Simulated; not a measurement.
# SCF settings study, SrO

We look at SrO: a measured crystal structure (space group Fm-3m), with 2 atoms per cell. Source: COD entry 7200689; it may be a high-temperature, high-pressure or metastable form.

```
Sr O
1.0
     0.00000    2.58066    2.58066
     2.58066    0.00000    2.58066
     2.58066    2.58066    0.00000
Sr O
1 1
Direct
  0.00000 0.00000 0.00000
  0.50000 0.50000 0.50000
```

Numbers behind element symbols give the atom's place in this list.

The calculation used DFT, PBE, PAW, plane waves, scalar-relativistic in a development build ahead of 0.2.0.

| Setting | Value |
| --- | --- |
| Plane-wave cutoff | 420 eV |
| k-point mesh | 6×6×6 (Γ-centred) |
| Occupations | Fermi–Dirac smearing, 0.1 eV |
| Spin | off |

The starting density is a sum of atomic densities corrected by a trained network, so it is already close to self-consistency.

Gaps of semilocal functionals run low against measured ones.

The run was started with:
```sh
dft run input.yaml --threads 2 --pin off --max-ram 5120MiB --backend cpu --events-out ev --progress --plain --runs-dir out
```

Machine: 2 threads of Arm Neoverse V1, on a shared host.

Each row changes the named settings. The search for lower states is off throughout, and rows that name a mixer don't switch to direct minimisation unless they say so. “A, then B” is a new run with the settings A changed by B. Counts include iterations that the program adds to test a close or to solve more bands, and some failed runs stop two short of their limit.

```tsv
settings	iteration limit	outcome	wall time (s)	result against the default run
default SCF settings	default	converged in 7 iterations	0.43	reference
cutoff 700 eV	default	converged in 7 iterations	0.67	free energy shifted by -3.1 meV/atom
0 bands beyond the filled ones	80	input refused	0.05	inconsistent input (scf.n_extra_bands, scf.occupations.method): n_bands = 8 leaves no empty band above the 8 bands per channel that the deck's 16 electrons occupy, [...]
0 bands beyond the filled ones, then 12 bands beyond the filled ones	80	converged in 9 iterations	0.49	the same free energy
direct minimisation with cold smearing	default	converged in 6 iterations	0.75	free energy unchanged, zero-width estimate unchanged
cutoff in an unknown unit	default	input refused	0.02	YAML parse error: error: line 13 column 12: unknown unit factor `ev/atom` [...]
fixed occupations	80	converged in 6 iterations	0.41	free energy unchanged, zero-width estimate unchanged
Anderson, β 0.5, history 12, no preconditioner	80	converged in 6 iterations	0.4	the same free energy
Fermi–Dirac smearing, width 0.3 eV	80	converged in 7 iterations	0.43	free energy shifted by -0.3 meV/atom, zero-width estimate shifted by +0.8 meV/atom
2 bands beyond the filled ones	80	converged in 6 iterations	0.4	the same free energy
density-residual threshold 1e-3 eV	default	converged in 6 iterations	0.42	the same free energy, the program's other tests kept it going past the loose threshold
```

With the default settings (MSR1 mixing, preconditioner none) the run converges, with a gap of 3.32 eV on the k-mesh. At the default threshold and band count the same state takes 6 iterations at best (“Anderson, β 0.5, history 12, no preconditioner”) and 7 at worst (“default SCF settings”). 2 of 11 runs gave no result.
